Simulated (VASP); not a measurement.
# Cu3N (Pm-3m) in VASP: settings compared

One crystal, Cu3N, is run at these levels: LDA, PBE, AM05; tasks: relaxation of cell and atoms.

Program: VASP 6.6.1. These are calculated values, not measurements. Logs are shortened: lines on timing, memory, paths and dates and some standing lists are left out, and cuts for length are marked.

**1. The crystal as given**

It takes space group Pm-3m (No. 221, cubic). Conventional cell: a = 3.807 Å, b = 3.807 Å, c = 3.807 Å, α = 90.00°, β = 90.00°, γ = 90.00°. Around Cu (site symmetry 4/mmm) lie 2 N at 1.90 Å. N (site symmetry m-3m) is surrounded by 6 Cu at 1.90 Å.

**2. Relaxation of cell and atoms, LDA**

Contents of INCAR:

```
SYSTEM = Cu3N
PREC = Accurate ; ENCUT = 600
EDIFF = 1E-6 ; ISMEAR = 1
SIGMA = 0.1 ; LREAL = .FALSE.
LASPH = .TRUE. ; NELM = 80
ALGO = Normal ; ISIF = 3
LWAVE = .FALSE. ; LCHARG = .FALSE.
GGA = CA ; IBRION = 2
NSW = 90 ; EDIFFG = -0.01
```

Contents of KPOINTS:

```
Automatic mesh
0
G
  10 10 10
  0 0 0
```

Contents of POSCAR:

```
Cu3N
1.0
    3.8070000000      0.0000000000      0.0000000000
    0.0000000000      3.8070000000      0.0000000000
    0.0000000000      0.0000000000      3.8070000000
Cu N
3 1
Direct
    0.5000000000      0.0000000000      0.0000000000
    0.0000000000      0.5000000000      0.0000000000
    0.0000000000      0.0000000000      0.5000000000
    0.0000000000      0.0000000000      0.0000000000
```

Potentials or basis: VASP PAW LDA potentials, release 64 (Cu, N).

Run with:

```
cat potpaw_LDA.64/Cu/POTCAR potpaw_LDA.64/N/POTCAR > POTCAR
mpirun -np 1 vasp_std > vasp.out
```

OUTCAR:

```text
SYSTEM = Cu3N
   PREC = Accurate
   ENCUT = 600
   EDIFF = 1E-6
   ISMEAR = 1
   LREAL = .FALSE.
   LASPH = .TRUE.
   NELM = 80
   ISIF = 3
   GGA = CA
   IBRION = 2
   NSW = 90
   EDIFFG = -0.01

 ion  position               nearest neighbor table
   1  0.500  0.000  0.000-   4 1.90   4 1.90   2 2.69   3 2.69   2 2.69   2 2.69   3 2.69   3 2.69
                             3 2.69   2 2.69
   2  0.000  0.500  0.000-   4 1.90   4 1.90   1 2.69   3 2.69   1 2.69   3 2.69   3 2.69   3 2.69
                             1 2.69   1 2.69
   3  0.000  0.000  0.500-   4 1.90   4 1.90   1 2.69   1 2.69   2 2.69   2 2.69   2 2.69   2 2.69
                             1 2.69   1 2.69
   4  0.000  0.000  0.000-   1 1.90   2 1.90   3 1.90   3 1.90   2 1.90   1 1.90

  LATTYP: Found a simple cubic cell.
 ALAT       =     3.8070000000

  Lattice vectors:

 A1 = (   3.8070000000,   0.0000000000,   0.0000000000)
 A2 = (   0.0000000000,   3.8070000000,   0.0000000000)
 A3 = (   0.0000000000,   0.0000000000,   3.8070000000)

Analysis of symmetry for initial positions (statically):
=====================================================================
 Subroutine PRICEL returns:
 Original cell was already a primitive cell.

 Routine SETGRP: Setting up the symmetry group for a
 simple cubic supercell.

 Subroutine GETGRP returns: Found 48 space group operations
 (whereof 48 operations were pure point group operations)
 out of a pool of 48 trial point group operations.

The static configuration has the point symmetry O_h .

Analysis of symmetry for dynamics (positions and initial velocities):
=====================================================================
 Subroutine PRICEL returns:
 Original cell was already a primitive cell.

 Routine SETGRP: Setting up the symmetry group for a
 simple cubic supercell.

 Subroutine GETGRP returns: Found 48 space group operations
 (whereof 48 operations were pure point group operations)
 out of a pool of 48 trial point group operations.

The dynamic configuration has the point symmetry O_h .

 Subroutine INISYM returns: Found 48 space group operations
 (whereof 48 operations are pure point group operations),
 and found     1 'primitive' translations

----------------------------------------------------------------------------------------

                                     Primitive cell

  volume of cell :      55.1758

  direct lattice vectors                    reciprocal lattice vectors
     3.807000000  0.000000000  0.000000000     0.262674022  0.000000000  0.000000000
     0.000000000  3.807000000  0.000000000     0.000000000  0.262674022  0.000000000
     0.000000000  0.000000000  3.807000000     0.000000000  0.000000000  0.262674022

  length of vectors
     3.807000000  3.807000000  3.807000000     0.262674022  0.262674022  0.262674022

  position of ions in fractional coordinates (direct lattice)
     0.500000000  0.000000000  0.000000000
     0.000000000  0.500000000  0.000000000
     0.000000000  0.000000000  0.500000000
     0.000000000  0.000000000  0.000000000

  ion indices of the primitive-cell ions
   primitive index   ion index
                 1           1
                 2           2
                 3           3
                 4           4

----------------------------------------------------------------------------------------

 KPOINTS: Automatic mesh

Automatic generation of k-mesh.
 Grid dimensions read from file:
 generate k-points for:   10   10   10

 Generating k-lattice:

  Cartesian coordinates                     Fractional coordinates (reciprocal lattice)
     0.026267402  0.000000000  0.000000000     0.100000000  0.000000000  0.000000000
     0.000000000  0.026267402  0.000000000     0.000000000  0.100000000  0.000000000
     0.000000000  0.000000000  0.026267402     0.000000000  0.000000000  0.100000000

  Length of vectors
     0.026267402  0.026267402  0.026267402

  Shift w.r.t. Gamma in fractional coordinates (k-lattice)
     0.000000000  0.000000000  0.000000000

 Subroutine IBZKPT returns following result:
 ===========================================

 Found     56 irreducible k-points:

 Following reciprocal coordinates:
            Coordinates               Weight
  0.000000  0.000000  0.000000      1.000000
  0.100000  0.000000  0.000000      6.000000
  0.200000  0.000000  0.000000      6.000000
  0.300000  0.000000  0.000000      6.000000
  0.400000  0.000000  0.000000      6.000000
  0.500000  0.000000  0.000000      3.000000
[... 16 lines left out ...]
  0.200000  0.100000  0.100000     24.000000
  0.300000  0.100000  0.100000     24.000000
 [... further k-points ...]
   k-points           NKPTS =     56   k-points in BZ     NKDIM =     56   number of bands    NBANDS=     23
   number of dos      NEDOS =    301   number of ions     NIONS =      4
   total plane-waves  NPLWV =  27000
   dimension x,y,z NGX =    30 NGY =   30 NGZ =   30
   dimension x,y,z NGXF=    60 NGYF=   60 NGZF=   60
   ions per type =               3   1
   NGX,Y,Z   is equivalent  to a cutoff of  13.10, 13.10, 13.10 a.u.
   NGXF,Y,Z  is equivalent  to a cutoff of  26.20, 26.20, 26.20 a.u.
 SYSTEM =  Cu3N
   PREC   = accura    normal or accurate (medium, high low for compatibility)
   ISTART =      0    job   : 0-new  1-cont  2-samecut
   ICHARG =      2    charge: 1-file 2-atom 10-const
   ISPIN  =      1    spin polarized calculation?
   LNONCOLLINEAR =      F non collinear calculations
   LSORBIT =      F    spin-orbit coupling
   LASPH  =      T    aspherical Exc in radial PAW
   ENCUT  =  600.0 eV  44.10 Ry    6.64 a.u.   7.60  7.60  7.60*2*pi/ulx,y,z
   NELM   =     80;   NELMIN=  2; NELMDL= -5     # of ELM steps
   EDIFF  = 0.1E-05   stopping-criterion for ELM
   LREAL  =      F    real-space projection
   EDIFFG = -.1E-01   stopping-criterion for IOM
   NSW    =     90    number of steps for IOM
   IBRION =      2    ionic relax: 0-MD 1-quasi-New 2-CG
   NFREE  =      1    steps in history (QN), initial steepest desc. (CG)
   ISIF   =      3    stress and relaxation
   ISYM   =      2    0-nonsym 1-usesym 2-fastsym
   POTIM  = 0.5000    time-step for ionic-motion
   TEBEG  =    0.0;   TEEND  =   0.0 temperature during run
   PSTRESS=    0.0 pullay stress
   NELECT =      38.0000    total number of electrons
   NUPDOWN=      -1.0000    fix difference up-down
   EMIN   =  10.00;   EMAX   =-10.00  energy-range for DOS
   EFERMI =   0.00;   METHOD = LEGACY
   ISMEAR =     1;   SIGMA  =   0.10  broadening in eV -4-tet -1-fermi 0-gaus
   EFERMI_NEDOS =   21; number of points for ismear=-14 and -15
   IALGO  =     38    algorithm
   IMIX   =      4    mixing-type and parameters
     AMIX     =   0.40;   BMIX     =  1.00
     AMIX_MAG =   1.60;   BMIX_MAG =  1.00
  volume/ion in A,a.u.               =      13.79        93.09
  Fermi-wavevector in a.u.,A,eV,Ry     =   1.445728  2.732029 28.437924  2.090128
  Thomas-Fermi vector in A             =   2.563877
   LORBIT       =      0    0 simple, 1 ext, 2 COOP (PROOUT), +10 PAW based schemes
   GGA     = CA    functional components
   LHFCALC =     F    Hartree Fock is set to
   AEXX    =    0.0000 exact exchange contribution
   IVDW    =     0    specifies the selected vdW correction
   LEPSILON=     F    determine dielectric tensor
   LRPA    =     F    only Hartree local field effects (RPA)
 conjugate gradient relaxation of ions
 non-spin polarized calculation
 Methfessel and Paxton  Order N= 1 SIGMA  =   0.10
  energy-cutoff  :      600.00
  volume of cell :       55.18
 maximum number of plane-waves:      1863
   NGX = 15   NGY = 15   NGZ = 15

--------------------------------------- Ionic step        1  -------------------------------------------

 number of electron      37.9999951 magnetization

 Free energy of the ion-electron system (eV)
  ---------------------------------------------------
  ext. energy  EPLUGINS =         0.00000000
  ---------------------------------------------------
  free energy    TOTEN  =       -22.08514207 eV

  energy without entropy =      -22.08538938  energy(sigma->0) =      -22.08522451

------------------------ aborting loop because EDIFF is reached ----------------------------------------

  FORCE on cell =-STRESS in cart. coord.  units (eV):
  Direction    XX          YY          ZZ          XY          YZ          ZX
  --------------------------------------------------------------------------------------
  -------------------------------------------------------------------------------------
  Total       -2.7241194     -2.7241194     -2.7241194     -0.0000000     -0.0000000      0.0000000
  in kB      -79.1021153    -79.1021153    -79.1021153     -0.0000000     -0.0000000      0.0000000
  external PRESSURE =     -79.1021153 kB  Pullay stress =       0.0000000 kB

 VOLUME and BASIS-vectors are now :
 -----------------------------------------------------------------------------
  energy-cutoff  :      600.00
  volume of cell :       55.18
      direct lattice vectors                 reciprocal lattice vectors
     3.807000000  0.000000000  0.000000000     0.262674022  0.000000000  0.000000000
     0.000000000  3.807000000  0.000000000     0.000000000  0.262674022  0.000000000
     0.000000000  0.000000000  3.807000000     0.000000000  0.000000000  0.262674022
[... 39 lines left out ...]
 POSITION                                       TOTAL-FORCE (eV/Angst)
 -----------------------------------------------------------------------------------
      1.84096     -0.00000      0.00000        -0.000000      0.000000      0.000000
     -0.00000      1.84096     -0.00000        -0.000000      0.000000      0.000000
      0.00000     -0.00000      1.84096         0.000000     -0.000000      0.000000
      0.00000      0.00000      0.00000         0.000000      0.000000      0.000000
 -----------------------------------------------------------------------------------
    total drift:                                0.000000      0.000000      0.000000

  FREE ENERGIE OF THE ION-ELECTRON SYSTEM (eV)
  ---------------------------------------------------
  free  energy   TOTEN  =       -22.1396542463 eV

  energy  without entropy=      -22.1393475578  energy(sigma->0) =      -22.13955202

--------------------------------------- Ionic step        3  -------------------------------------------

 number of electron      38.0000067 magnetization

 Free energy of the ion-electron system (eV)
  ---------------------------------------------------
  ext. energy  EPLUGINS =         0.00000000
  ---------------------------------------------------
  free energy    TOTEN  =       -22.17359364 eV

  energy without entropy =      -22.17339813  energy(sigma->0) =      -22.17352847

 E-fermi :   5.4018     XC(G=0): -11.5331

 val. band max:        5.4010216085   @ k =   0.5000   0.5000   0.5000
 cond. band min:       5.4397497014   @ k =   0.5000   0.5000   0.1000
 fundamental gap:      0.0387280930
 Fermi energy:         5.4018127385

 k-point     1 :       0.0000    0.0000    0.0000
  band No.  band energies     occupation
      1     -11.8697      2.00000
      2      -0.3156      2.00000
      3       0.2290      2.00000
      4       0.2290      2.00000
      5       0.2290      2.00000
      6       1.0965      2.00000
[... 15 lines left out ...]
     22      10.9322      0.00000
     23      12.0889      0.00000
[... 575 lines left out ...]
      1     -11.4700      2.00000
      2      -1.9641      2.00000
      3      -0.7416      2.00000
      4      -0.7342      2.00000
      5       0.6240      2.00000
      6       1.3305      2.00000
[... 15 lines left out ...]
     22      10.5469      0.00000
     23      11.9919      0.00000

 [... further k-points ...]

------------------------ aborting loop because EDIFF is reached ----------------------------------------

  FORCE on cell =-STRESS in cart. coord.  units (eV):
  Direction    XX          YY          ZZ          XY          YZ          ZX
  --------------------------------------------------------------------------------------
  -------------------------------------------------------------------------------------
  Total        0.0049061      0.0049061      0.0049061      0.0000000      0.0000000      0.0000000
  in kB        0.1516928      0.1516928      0.1516928      0.0000000      0.0000000      0.0000000
  external PRESSURE =       0.1516928 kB  Pullay stress =       0.0000000 kB

 VOLUME and BASIS-vectors are now :
 -----------------------------------------------------------------------------
  energy-cutoff  :      600.00
  volume of cell :       51.82
      direct lattice vectors                 reciprocal lattice vectors
     3.728158100 -0.000000000  0.000000000     0.268228968  0.000000000 -0.000000000
    -0.000000000  3.728158100 -0.000000000     0.000000000  0.268228968  0.000000000
     0.000000000 -0.000000000  3.728158100    -0.000000000  0.000000000  0.268228968

 POSITION                                       TOTAL-FORCE (eV/Angst)
 -----------------------------------------------------------------------------------
      1.86408     -0.00000      0.00000         0.000000      0.000000      0.000000
     -0.00000      1.86408     -0.00000        -0.000000      0.000000      0.000000
      0.00000     -0.00000      1.86408         0.000000     -0.000000      0.000000
      0.00000      0.00000      0.00000        -0.000000      0.000000      0.000000
 -----------------------------------------------------------------------------------
    total drift:                                0.000000      0.000000      0.000000

  FREE ENERGIE OF THE ION-ELECTRON SYSTEM (eV)
  ---------------------------------------------------
  free  energy   TOTEN  =       -22.1735936418 eV

  energy  without entropy=      -22.1733981298  energy(sigma->0) =      -22.17352847

 reached required accuracy - stopping structural energy minimisation
```

It took 4.7 min on 1 thread of AMD EPYC 7R43 (Zen 3), shared host; peak memory 0.17 GiB.

What came out:

- Free energy: -22.1736 eV
- Relaxed volume: 12.95 Å³/atom
- Relaxed cell: a = 3.728 Å, b = 3.728 Å, c = 3.728 Å, α = 90.00°, β = 90.00°, γ = 90.00°
- Space group after relaxing (to 0.05 Å): Pm-3m (No. 221)
- Energy gained by relaxing: 22.1 meV/atom
- Ionic steps: 3
- Pressure after relaxing: 0.0 GPa
- Band gap on the k mesh: none (metal or under the smearing width)

The path:
| step | energy change (eV) | largest force (eV/Å) | pressure (GPa) | volume (Å³) |
| --- | --- | --- | --- | --- |
| 1 | 0.0000 | 0.0000 | -7.91 | 55.18 |
| 2 | -0.0545 | 0.0000 | 5.80 | 49.91 |
| 3 | -0.0885 | 0.0000 | 0.02 | 51.82 |

Final structure:
```
CELL_PARAMETERS angstrom
3.72816 0.00000 0.00000
0.00000 3.72816 0.00000
0.00000 0.00000 3.72816
ATOMIC_POSITIONS crystal
Cu 0.50000 0.00000 0.00000
Cu 0.00000 0.50000 0.00000
Cu 0.00000 0.00000 0.50000
N 0.00000 0.00000 0.00000
```

Caveat: the run has no spin polarisation. With open d or f shells a metallic result of LDA can be an artefact of self-interaction; +U or a hybrid may open a gap.

**3. Relaxation of cell and atoms, LDA**

This run uses another cell than the first one, of 12.95 Å³/atom, 0.939 times its volume.

Contents of INCAR:

```
SYSTEM = Cu3N
PREC = Accurate ; ENCUT = 600
EDIFF = 1E-7 ; ISMEAR = 1
SIGMA = 0.1 ; LREAL = .FALSE.
LASPH = .TRUE. ; NELM = 80
ALGO = Normal ; ISIF = 3
LWAVE = .FALSE. ; LCHARG = .FALSE.
GGA = CA ; IBRION = 2
NSW = 90 ; EDIFFG = -0.005
```

KPOINTS is that of step 2.

Contents of POSCAR:

```
Cu3N                                    
1.0
    3.7281581002     -0.0000000000      0.0000000000
   -0.0000000000      3.7281581002     -0.0000000000
    0.0000000000     -0.0000000000      3.7281581002
  Cu              N             
     3     1
Direct
     0.5000000000000000    0.0000000000000000    0.0000000000000000
     0.0000000000000000    0.5000000000000000    0.0000000000000000
     0.0000000000000000    0.0000000000000000    0.5000000000000000
     0.0000000000000000    0.0000000000000000    0.0000000000000000
```

Potentials or basis: VASP PAW LDA potentials, release 64 (Cu, N).

Run with:

```
cat potpaw_LDA.64/Cu/POTCAR potpaw_LDA.64/N/POTCAR > POTCAR
mpirun -np 1 vasp_std > vasp.out
```

Wall time 2.2 min (1 thread of AMD EPYC 7R43 (Zen 3), shared host); peak memory 0.15 GiB.

Results (log left out):

| Property | Result |
| --- | --- |
| Free energy | -22.1713 eV |
| Pressure after relaxing | 0.0 GPa |
| Band gap on the k mesh | none (metal or under the smearing width) |

Final structure:
```xyz
4
Lattice="3.7282 0.0000 0.0000 0.0000 3.7282 0.0000 0.0000 0.0000 3.7282" Properties=species:S:1:pos:R:3 pbc="T T T"
Cu    1.8641    0.0000    0.0000
Cu    0.0000    1.8641    0.0000
Cu    0.0000    0.0000    1.8641
N     0.0000    0.0000    0.0000
```

Levels at points of the mesh, in eV from the Fermi level:
| k point | band 17 | band 18 | band 19 | band 20 | band 21 | band 22 |
| --- | --- | --- | --- | --- | --- | --- |
| (0.00, 0.00, 0.00) | -2.01 | -2.01 | -1.97 | 1.25 | 5.53 | 5.53 |
| (0.50, 0.00, 0.00) | -2.01 | -1.56 | -1.56 | 1.81 | 3.42 | 7.13 |
| (0.50, 0.50, 0.00) | -1.18 | -1.18 | -0.76 | 0.00 | 3.85 | 5.00 |
| (0.50, 0.50, 0.50) | 0.00 | 0.00 | 0.00 | 0.59 | 0.59 | 0.59 |

Caveat: the relaxation stopped at its first step, so nothing moved; the run has no spin polarisation.

**4. Relaxation of cell and atoms, PBE**

Contents of INCAR:

```
  PREC = Accurate
  ENCUT = 600
  EDIFF = 1E-6
  ISMEAR = 1
  SIGMA = 0.1
  LREAL = F
  LASPH = T
  NELM = 80
  ALGO = Normal
  ISIF = 3
  LWAVE = F
  LCHARG = F
  GGA = PE
  IBRION = 2
  NSW = 90
  EDIFFG = -0.01
```

Contents of KPOINTS:

```
Automatic mesh
0
Gamma
  10 10 10
```

Contents of POSCAR:

```
Cu3N
1.0
    3.8070000000      0.0000000000      0.0000000000
    0.0000000000      3.8070000000      0.0000000000
    0.0000000000      0.0000000000      3.8070000000
Cu N
3 1
Direct
    0.5000000000      0.0000000000      0.0000000000
    0.0000000000      0.5000000000      0.0000000000
    0.0000000000      0.0000000000      0.5000000000
    0.0000000000      0.0000000000      0.0000000000
```

Potentials or basis: VASP PAW PBE potentials, release 64 (Cu, N).

Run with:

```
cat potpaw_PBE.64/Cu/POTCAR potpaw_PBE.64/N/POTCAR > POTCAR
mpirun -np 1 vasp_std > vasp.out
```

Wall time 2.4 min (1 thread of AMD EPYC 7R13 (Zen 3), shared host); peak memory 0.19 GiB.

It converged, with:

* Free energy: -18.3916 eV
* Relaxed volume: 14.08 Å³/atom
* Relaxed cell: a = 3.833 Å, b = 3.833 Å, c = 3.833 Å, α = 90.00°, β = 90.00°, γ = 90.00°
* Space group after relaxing (to 0.05 Å): Pm-3m (No. 221)
* Energy gained by relaxing: 2.2 meV/atom
* Ionic steps: 3
* Pressure after relaxing: 0.0 GPa
* Band gap on the k mesh: 0.26 eV, indirect (least direct gap 0.80 eV)

Step by step:
```
step  energy change (eV)  largest force (eV/Å)  pressure (GPa)  volume (Å³)
   1              0.0000                0.0000            2.55        55.18
   2             -0.0064                0.0000           -1.19        56.95
   3             -0.0088                0.0000           -0.04        56.32
```

Final structure:
```
Cu N
1.0
     3.83315    0.00000    0.00000
     0.00000    3.83315    0.00000
     0.00000    0.00000    3.83315
Cu N
3 1
Direct
  0.50000 0.00000 0.00000
  0.00000 0.50000 0.00000
  0.00000 0.00000 0.50000
  0.00000 0.00000 0.00000
```

Levels at points of the mesh, in eV from the valence-band top:
```
           k point  band 16  band 17  band 18  band 19  band 20  band 21  band 22  band 23
(0.00, 0.00, 0.00)    -1.78    -1.78    -1.78    -1.74     0.96     5.23     5.23     6.59
(0.50, 0.00, 0.00)    -2.12    -1.78    -1.37    -1.37     1.53     3.32     6.68     7.18
(0.50, 0.50, 0.00)    -2.09    -1.04    -1.04    -0.66     0.26     3.51     4.80     4.80
(0.50, 0.50, 0.50)    -1.82     0.00     0.00     0.00     0.88     0.88     0.88     6.15
```

A k mesh can miss the band edges. Zero-point motion and thermal expansion aren't in these numbers.

[end of part 1 of 2]
